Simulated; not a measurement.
# NiO2: the effect of functional

NiO2:

```
CELL_PARAMETERS angstrom
2.38794 -1.37833 0.00000
2.38794 1.37833 0.00000
-1.57451 0.00000 4.43293
ATOMIC_POSITIONS crystal
Ni 0.00000 0.00000 0.00000
O 0.26200 0.26200 0.76900
O 0.73800 0.73800 0.23100
```

The cell isn't the ideal one: volume scaled by 0.94.

Alike in all runs:

| Item | Value |
| --- | --- |
| Program | unnamed code |
| Task | single point |
| Potentials or basis | all-electron LAPW, scalar-relativistic |
| Cutoff | 436 eV (chosen from the basis error) |
| Basis error allowed | 0.002 eV/atom |
| k mesh | 11 × 11 × 6 |
| Occupations | fermi-dirac, width 0.05 eV |
| Spin | collinear spin, ferromagnetic start |
| Starting moments | [1.0, 0.0, 0.0] μB |

```csv
functional,gap on the mesh (eV),pressure (GPa),largest force (eV/Å)
LDA,0.67,-14.2,1.84
PBEsol,0.74,-7.3,1.51
r2SCAN,?,?,?
```

What does the run with functional r2SCAN give?

gap on the mesh 1.22 eV; pressure -7.9 GPa; largest force 1.61 eV/Å.

Caveats: an odd mesh through Γ misses points on the zone boundary, where band edges often lie; forces of over 1 eV/Å show positions far from the minimum, so gaps and moduli don't describe the material at rest; the starting moments weren't kept.

Wall-clock times with 3 atoms in the input: PBEsol single point, 62 s; LDA single point, 69 s; r2SCAN single point, 84 s. They ran on 4 threads of Intel Xeon at 2.7 GHz. Each time covers all that its run computed. The hosts were shared, so the times are rough. The program was a development build.
